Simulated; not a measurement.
NaFeO2:

```
Fe Na O
1.0
     1.50900    0.87122    5.33705
    -1.50900    0.87122    5.33705
     0.00000   -1.74245    5.33705
Fe Na O
1 1 2
Direct
  0.50000 0.50000 0.50000
  0.00000 0.00000 0.00000
  0.23486 0.23486 0.23486
  0.76514 0.76514 0.76514
```

The cell is a database's computed one.

Base run:

```yaml
Program: an electronic-structure code
Functional: PBE
Potentials_or_basis: built-in PAW
Cutoff: "420 eV (not typed: the program's choice for these potentials)"
k_mesh: 9 × 9 × 9
Occupations: fermi-dirac, width 0.05 eV
Spin: collinear spin, ferromagnetic start
Starting_moments: "[0.8, 0.0, 0.0, 0.0] μB"
Fixed_moment: 0.8 μB
```

Its results: pressure -13.9 GPa; site moments Fe +0.75; Na +0.00; O -0.01 μB; largest force 1.558 eV/Å.

**Question.** The run is repeated on the same cell with these changes: fixed moment from 0.8 μB to 2.2 μB; moments at the start from [0.8, 0.0, 0.0, 0.0] to [2.2, 0.0, 0.0, 0.0]. What comes out?

**Answer.** Pressure -8.3 GPa; site moments Fe +2.00; Na +0.00; O +0.01 μB; largest force 0.943 eV/Å.

Caveats: the total moment is fixed, so each spin has its own Fermi level; a cell with one magnetic atom can't hold antiferromagnetic order, which such compounds often take; the thresholds are loose for stress; forces of over 1 eV/Å show positions far from the minimum, so gaps and moduli don't describe the material at rest (some runs).

Cost: of two timed runs behind this (PBE single point; inputs of 4 atoms), the shorter needed 8 s of wall time and the longer 11 s, on 2 threads of Arm Neoverse V1. Launch command: `dft run input.yaml --threads 2 --pin off --max-ram 5632MiB --backend cpu --events-out ev --progress --plain --runs-dir out`. The hosts were shared with other jobs. The program was a development build.
